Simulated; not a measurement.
## RbLuS$_{2}$, one cell by several methods

```
CELL_PARAMETERS angstrom
1.98355 1.14520 7.62994
-1.98355 1.14520 7.62994
0.00000 -2.29041 7.62994
ATOMIC_POSITIONS crystal
Rb 0.00000 0.00000 0.00000
Lu 0.50000 0.50000 0.50000
S 0.22956 0.22956 0.22956
S 0.77044 0.77044 0.77044
```

Atom numbers follow the list: Rb1, Lu2, S3, S4.

The cell is the one relaxed in the Materials Project (mp-9370), not relaxed further here; entries there can be hypothetical.

Spin–orbit coupling is left out, though it moves levels of the heavy atoms by tenths of an eV or more.

All numbers are computed: DFT, PBE, PAW with the program's default frozen-core files, scalar-relativistic; DFT, PBE, all-electron PAW with datasets made for the crystal, scalar-relativistic; DFT, PBE, all-electron LAPW, scalar-relativistic.

For PAW: a Γ-centred 8×8×8 k mesh, Fermi–Dirac smearing of 0.01 eV, cutoff 420 eV, no spin polarisation. The crystal-made all-electron datasets (AE datasets) take a cutoff of 340 eV at this cell. LAPW targets a basis error of 0.5 meV/atom. The runs share mesh, smearing and spin set-up. Plane-wave (PAW) pressures include the program's estimate of the Pulay term.

Stress and pressure are positive in compression.

Levels count from the top of the valence band.

```tsv
quantity	PAW	AE datasets	LAPW
pressure (GPa)	1.24	1.24	1.24
stress xx (GPa)	1.32	1.32	1.32
stress zz (GPa)	1.08	1.08	1.08
force on S3, z (eV/Å)	0.132	0.134	0.133
band gap (eV)	2.274	2.274	2.274
highest filled level at S0 (eV)	-1.268	-1.267	-1.267
lowest empty level at S0 (eV)	3.809	3.809	3.809
highest filled level at H0 (eV)	-1.296	-1.296	-1.296
lowest empty level at H0 (eV)	3.787	3.788	3.788
highest filled level at Γ (eV)	0.000	0.000	0.000
lowest empty level at Γ (eV)	3.152	3.152	3.153
```

PAW's pressure differs from the LAPW value by about 0.01 GPa or less. Datasets made for the crystal and LAPW share parts of one code, so their agreement isn't an independent check.

Run times: 3 timed runs behind this (inputs of 4 atoms) took 33 to 59 s of wall time each, on one thread (processor not recorded). Launch command: `dft run input.yaml --threads 1 --pin off --max-ram 3072MiB --backend cpu --events-out ev --progress --plain --runs-dir out`. The program was a development build.
